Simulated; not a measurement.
Runs of the program on CaF2. It takes space group P4/mmm (No. 123, tetragonal). The conventional cell has a = 3.750 Å, b = 3.750 Å, c = 3.023 Å, α = 90.00°, β = 90.00°, γ = 90.00°. Around Ca (site symmetry 4/mmm) lie 8 F at 2.41 Å. Around F (site symmetry mmm) lie 4 Ca at 2.41 Å and 4 F at 2.65 Å. The cell comes from a database or a generator and needn't be the stable form of this composition.

| task | level | potentials or basis | k mesh | cutoff (eV) | smearing | phonons | basis error allowed | gap on the mesh (eV) | pressure (GPa) |
| --- | --- | --- | --- | --- | --- | --- | --- | --- | --- |
| single point | PBE | all-electron LAPW, scalar-relativistic | 4 × 4 × 5 | 232 | fermi-dirac 0.04 eV | - | 0.002 eV/atom | 5.16 | -0.2 |
| phonons | PBEsol | all-electron PAW datasets made for the crystal | 7 × 7 × 9 | 340 | fermi-dirac 0.05 eV | method dfpt | - | 5.11 | - |
| phonons | PBE | all-electron LAPW, scalar-relativistic | 7 × 7 × 9 | 244 | fermi-dirac 0.05 eV | - | 0.002 eV/atom | (a) | - |
| elastic constants | PBE | all-electron LAPW, scalar-relativistic | 5 × 5 × 7 | 244 | fermi-dirac 0.05 eV | - | 0.002 eV/atom | 5.26 | -0.2 |

Alike in all rows: no spin polarisation; cell as given.

Problem. Fill in the values left out.

Solution. (a) 5.22.

Caveats: an odd mesh through Γ misses points on the zone boundary, where band edges often lie; some modes are imaginary (some runs); the program warned that the printed levels may be off, so bands, gaps and densities of states are rough (some runs).

The runs don't all hold the same shells in valence.

Wall-clock times: PBE single point (3 atoms), 3.9 s; PBE elastic-constant run (3 atoms), 59 s; PBE phonon run, 62 s; PBEsol phonon run, 1.8 min. They ran on 2 threads of Intel Xeon at 2.7 GHz. Launch command: `dft run input.yaml --threads 2 --pin off --max-ram 6144MiB --backend cpu --events-out ev --progress --plain --runs-dir out`. This isn't a like-for-like benchmark. The hosts were shared, and the program was a development build.
